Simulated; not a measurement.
Space group P-3m1 (No. 164). a = 3.048 Å, b = 3.048 Å, c = 7.438 Å, α = 90.00°, β = 90.00°, γ = 120.00°
| atom | site | symmetry | x | y | z |
| --- | --- | --- | --- | --- | --- |
| Mg | 1a | -3m. | 0.0000 | 0.0000 | 0.0000 |
| Zn | 2d | 3m. | 0.3333 | 0.6667 | 0.6686 |
| O | 2d | 3m. | 0.3333 | 0.6667 | 0.1605 |
| O | 1b | -3m. | 0.0000 | 0.0000 | 0.5000 |

Equation of state of this MgZn$_{2}$O$_{3}$ structure (not necessarily the ground state), with shape and atoms relaxed at each volume where symmetry leaves them free. These are results of an electronic-structure code, DFT PBE, scalar-relativistic, plane waves, PAW, not measurements.

Plane waves to 420 eV, a k mesh through Γ of 12×12×4 on the computed 6-atom cell and Gaussian smearing (0.02 eV); no spin polarisation.

```
V (Å³/atom) E − E(largest V) (meV/atom) P (GPa) gap on mesh (eV)
      8.777                        48.00    26.97              2.48
      9.076                         5.79    18.49              2.28
      9.375                       -21.86    11.30              2.09
      9.674                       -37.11     5.20              1.91
      9.973                       -41.82     0.00              1.74
     10.273                       -37.60    -4.42              1.59
     10.572                       -25.73    -8.18              1.44
     10.971                         0.00   -12.34              1.26
```

Q: Fit a third-order Birch–Murnaghan equation to E(V).

A: V0 = 9.97 Å³/atom, B0 = 159 GPa, B0' = 4.4.

Wall time of the runs with 6 atoms in the input, where recorded: PBE cell relaxation, 12 s on 4 threads of Arm Neoverse V2; PBE fixed-volume relaxation (7 runs), 19 to 25 s each on one thread (processor not recorded). This isn't a like-for-like benchmark. Some hosts were shared with other jobs. The program was a development build.
